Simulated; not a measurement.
Ta:

```xyz
2
Lattice="2.9004 0.0000 0.0000 -1.4502 2.5118 0.0000 0.0000 0.0000 5.1663" Properties=species:S:1:pos:R:3 pbc="T T T"
Ta    0.0000    1.6745    1.2916
Ta    1.4502    0.8373    3.8747
```

This isn't the form of Ta at room conditions, which is bcc.

Base run:

- Program: an electronic-structure code
- Functional: r2SCAN
- Potentials or basis: all-electron LAPW, scalar-relativistic
- Cutoff: 252 eV
- Density cutoff: 1009 eV
- Basis error allowed: 0.001 eV/atom
- k mesh: 11 × 11 × 5
- Occupations: fermi-dirac, width 0.05 eV
- Spin: no spin polarisation

Its results: pressure -3.6 GPa.

**Question.** After a change of settings the same cell gave: pressure -12.0 GPa. Which change was it?
A. functional from r2SCAN to PBEsol; potentials or basis from all-electron LAPW, scalar-relativistic to all-electron LAPW, inner shells corrected to Dirac's equation
B. functional from r2SCAN to PBEsol; potentials or basis from all-electron LAPW, scalar-relativistic to all-electron LAPW, non-relativistic
C. functional from r2SCAN to PBEsol; potentials or basis from all-electron LAPW, scalar-relativistic to all-electron PAW datasets made for the crystal
D. functional from r2SCAN to LDA

**Answer.** D.

Not every run made on this cell is shown here.

Wall-clock times with 2 atoms in the input: PBEsol single point, 24 s; LDA band structure, 25 s; LDA single point, 28 s; r2SCAN band structure, 28 s; PBEsol band structure (3 runs), 29 to 34 s each. They ran on one thread of Arm Neoverse V1 or Intel Xeon at 2.7 GHz. The times give a sense of scale, and aren't a controlled comparison. The hosts were shared, so the times are rough. The program was a development build.
